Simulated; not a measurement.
²⁷Al NMR of the central transition in RbAlF4

Cell: a refined structure from the COD, its atoms then relaxed with r2SCAN in this cell.

Space group P4/mbm (No. 127); a = 5.1250, c = 6.2830 Å.

```
site  Wyckoff  site symmetry       x       y       z
  Rb       2c           m.mm  0.0000  0.5000  0.5000
  Al       2a          4/m..  0.0000  0.0000  0.0000
  F5       4g           m.2m  0.2071  0.7071  0.0000
  F9       4e            4..  0.0000  0.0000  0.2805
```

One atom of each set is listed.

The numbers come from a DFT calculation (r2SCAN, plane waves and PAW, scalar-relativistic, 500 eV cutoff, Γ-centred 5×5×5 k-points, Fermi–Dirac smearing 0.01 eV).

²⁷Al has I = 5/2 and Q = 146.6 mb (Pyykkö 2018); at 11.7 T its Larmor frequency is ν₀ = 129.9 MHz. Only the quadrupole interaction is simulated: positions count from each site's isotropic chemical shift, and J coupling is left out, as are shift anisotropy and dipolar coupling, which fast spinning averages.

Simulated pattern of one Al site (fast magic-angle spinning, Gaussian broadening 0.3 kHz):

```tsv
offset (kHz)	height
-10.834	0
-10.580	0
-10.325	3
-10.071	4
-9.816	5
-9.562	4
-9.307	5
-9.053	5
-8.798	5
-8.544	5
-8.289	5
-8.035	5
-7.780	5
-7.526	5
-7.271	6
-7.017	6
-6.762	13
-6.508	66
-6.253	72
-5.999	50
-5.745	42
-5.490	37
-5.236	36
-4.981	34
-4.727	33
-4.472	33
-4.218	32
-3.963	32
-3.709	33
-3.454	34
-3.200	35
-2.945	37
-2.691	40
-2.436	44
-2.182	51
-1.927	64
-1.673	100
-1.418	67
-1.164	4
-0.909	0
```

(1) Which |C_Q| and η does the pattern imply?

Answers

(1) The pattern spans 8.90 kHz before broadening and its centre of gravity is at -4.16 kHz, which fixes P_Q; the places of the horns and steps fix η. That gives P_Q = 9.49 MHz, |C_Q| = 9.49 MHz and η = 0.00. The sign of C_Q can't be read from the pattern.

An axis of threefold or higher order runs through Al, so V_zz lies along it and η is zero.

With these PAW files V_zz is typically within 2 to 3 % of all-electron values, but misses above 10 % occur on Al.

The relaxation (5 steps) took 3.8 min of wall time (3.8 min of CPU time) and 0.88 GiB at its peak, on 1 thread of Arm Neoverse N1 (aarch64; 36 cores open to the job, memory cap 3.0 GiB, no GPU), a shared host with a load of 0.9 a core.
